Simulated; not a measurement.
# YbPb: strain and displacement

```yaml
crystal:
  lattice:
    - [3.56486, 0.00000, 0.00000]
    - [0.00000, 3.56486, 0.00000]
    - [0.00000, 0.00000, 4.58198]
  atoms:
    - { symbol: Yb, position: [0.50000, 0.50000, 0.50000] }
    - { symbol: Pb, position: [0.00000, 0.00000, 0.00000] }
```

Atoms are numbered in the order listed.

The conventional cell has a = 3.565 Å, b = 3.565 Å, c = 4.582 Å, α = 90.00°, β = 90.00°, γ = 90.00°. Around Yb (atom 1) lie 8 Pb at 3.41 Å and 4 Yb at 3.56 Å. Pb (atom 2) is surrounded by 8 Yb at 3.41 Å and 4 Pb at 3.56 Å.

Structure from Materials Project entry mp-2673 (possibly hypothetical), not relaxed further.

Semilocal functionals without a Hubbard term describe localised f shells poorly; where the shell is localised, the real material differs.

Spin–orbit coupling is left out, though it moves levels of the heavy atoms by tenths of an eV or more.

All numbers below come from an electronic-structure code, DFT, LDA, all-electron PAW with datasets made for the crystal, scalar-relativistic.

The runs use a Γ-centred 12×12×9 k mesh, Fermi–Dirac smearing of 0.03 eV, cutoff 280 eV (chosen by the program for this cell), no spin polarisation.

The unchanged cell is at -4.35 GPa.

In a metal, stresses and small energies carry noise from the k mesh.

x, y and z are the Cartesian axes of the cell as listed; fractional coordinates follow a strain, and an engineering shear is twice the off-diagonal strain component.

Task: One change gave: energy change -1 meV/atom; stress change (xx, yy, zz, yz, xz, xy) -0.21, -0.21, 0.52, 0.00, 0.00, 0.00 GPa, compression positive. Which change was it?
A. atom 2 (Pb) moved by (0.0000, 0.0000, 0.1200) Å
B. z strained by -2 % at fixed volume
C. equal xy, yz and zx engineering shear strains of -3 %

Result: B. For equal xy, yz and zx engineering shear strains of -3 %: energy change +4 meV/atom; stress change (xx, yy, zz, yz, xz, xy) 0.09, 0.09, 0.17, 0.60, 0.60, 0.44 GPa, compression positive. For atom 2 (Pb) moved by (0.0000, 0.0000, 0.1200) Å: energy change +9 meV/atom; stress change (xx, yy, zz, yz, xz, xy) 0.32, 0.32, -0.05, 0.00, 0.00, 0.00 GPa, compression positive; change of the force on Pb2 (0.000, 0.000, -0.299) eV/Å.

Task: What force constant does this one finite step give for Pb2 along its displacement (all its periodic images move with it)?

Result: k = −ΔF·u/|u|² = 2.50 eV/Å², so the force pulls the atom back.

Time and hardware: 4 timed runs behind this (inputs of 2 atoms) took 27 to 72 s of wall time each, on one thread (processor not recorded). The program was a development build.
